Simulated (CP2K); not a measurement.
Settings test, CP2K on LiBr

Simulated with CP2K 2026.2. This is a test of settings. The cell began as a database structure and was relaxed with r2SCAN in plane waves (unnamed code). All runs are without spin polarisation.

It is hexagonal, P6_3mc (No. 186); a = 4.157 Å, c = 6.689 Å in the conventional setting, 25.03 Å³ an atom. Li is surrounded by 4 Br at 2.53–2.54 Å; Br is surrounded by 4 Li at 2.53–2.54 Å.

The base run uses PBE in the SZV-MOLOPT-SR basis.

```
&GLOBAL
 PROJECT run
 RUN_TYPE ENERGY_FORCE
 PRINT_LEVEL LOW
&END GLOBAL
&FORCE_EVAL
 METHOD QS
 STRESS_TENSOR ANALYTICAL
 &DFT
  BASIS_SET_FILE_NAME BASIS_MOLOPT
  POTENTIAL_FILE_NAME GTH_POTENTIALS
  &QS
   EXTRAPOLATION USE_GUESS
  &END QS
  &MGRID
   CUTOFF 500
   REL_CUTOFF 50
  &END MGRID
  &XC
   &XC_FUNCTIONAL PBE
   &END XC_FUNCTIONAL
  &END XC
  &KPOINTS
   SCHEME MONKHORST-PACK 5 5 3
   SYMMETRY F
   FULL_GRID F
  &END KPOINTS
  &SCF
   ADDED_MOS 10
   EPS_SCF 1e-6
   MAX_SCF 80
   &DIAGONALIZATION
   &END DIAGONALIZATION
   &MIXING
    METHOD BROYDEN_MIXING
    ALPHA 0.3
   &END MIXING
   &SMEAR
    METHOD FERMI_DIRAC
    ELECTRONIC_TEMPERATURE [K] 232
   &END SMEAR
   &PRINT
    &ITERATION_INFO
    &END ITERATION_INFO
   &END PRINT
  &END SCF
  &PRINT
   &BAND_STRUCTURE
    FILE_NAME bands.bs
    ADDED_MOS 6
    &KPOINT_SET
     UNITS B_VECTOR
     SPECIAL_POINT 0.00000000 0.00000000 0.00000000
     NPOINTS 0
    &END KPOINT_SET
    &KPOINT_SET
     UNITS B_VECTOR
     SPECIAL_POINT 0.50000000 0.00000000 0.00000000
     NPOINTS 0
    &END KPOINT_SET
    &KPOINT_SET
     UNITS B_VECTOR
     SPECIAL_POINT 0.33333333 0.33333333 0.00000000
     NPOINTS 0
    &END KPOINT_SET
    &KPOINT_SET
     UNITS B_VECTOR
     SPECIAL_POINT 0.00000000 0.00000000 0.50000000
     NPOINTS 0
    &END KPOINT_SET
    &KPOINT_SET
     UNITS B_VECTOR
     SPECIAL_POINT 0.50000000 0.00000000 0.50000000
     NPOINTS 0
    &END KPOINT_SET
    &KPOINT_SET
     UNITS B_VECTOR
     SPECIAL_POINT 0.33333333 0.33333333 0.50000000
     NPOINTS 0
    &END KPOINT_SET
   &END BAND_STRUCTURE
  &END PRINT
 &END DFT
 &SUBSYS
  &CELL
   A 4.15694538 0.00000000 0.00000000
   B -2.07847269 3.60002030 0.00000000
   C 0.00000000 -0.00000000 6.68918416
  &END CELL
  &COORD
   SCALED
   Li 0.66666667 0.33333333 0.87719441
   Li 0.33333333 0.66666667 0.37719441
   Br 0.66666667 0.33333333 0.49780359
   Br 0.33333333 0.66666667 0.99780359
  &END COORD
  &KIND Li
   BASIS_SET SZV-MOLOPT-SR-GTH
   POTENTIAL GTH-PBE
  &END KIND
  &KIND Br
   BASIS_SET SZV-MOLOPT-SR-GTH
   POTENTIAL GTH-PBE
  &END KIND
 &END SUBSYS
 &PRINT
  &STRESS_TENSOR
  &END STRESS_TENSOR
  &FORCES
  &END FORCES
 &END PRINT
&END FORCE_EVAL
```

Command: `cp2k.psmp -i run.inp`. It took 5.5 s on 2 threads of Arm Neoverse V1 (shared host), peak memory 0.32 GiB.

It converged with a gap of 4.37 eV and a pressure of 2.85 GPa (positive in compression). Pressures on CP2K's grid carry noise of some tenths of a GPa.

Each further run moved one setting: KPOINTS (Monkhorst-Pack mesh); REL_CUTOFF (grid cutoff relative to the Gaussians, in Ry); CUTOFF (density grid cutoff in Ry); EPS_SCF (SCF threshold); XC_FUNCTIONAL (functional, with the PBE potentials kept). Changes are from the base run, which isn't itself converged in every setting; energies of another Hamiltonian, functional, basis or charge aren't compared, and those at a high electronic temperature are mostly its entropy term. CP2K's gap is over the listed points.

```csv
setting,how it ended,gap change (eV),energy change (meV/atom),pressure change (GPa),time (s)
KPOINTS = 4x4x4,converged,0.00,-0.3,0.00,5.2
REL_CUTOFF = 30,converged,0.00,0.0,0.00,5.1
CUTOFF = 280,converged,0.00,-1.7,0.08,4
EPS_SCF = 1e-4,converged,0.00,0.0,0.00,3.6
XC_FUNCTIONAL = BP,converged,0.00,–,0.23,4.3
KPOINTS = 1x1x1 (poor on purpose),converged,-0.56,1455.4,13.28,4.6
```

KPOINTS = 4x4x4 changes nothing that matters here. REL_CUTOFF = 30 changes nothing that matters here. EPS_SCF = 1e-4 changes nothing that matters here.

Spin-orbit coupling is left out.
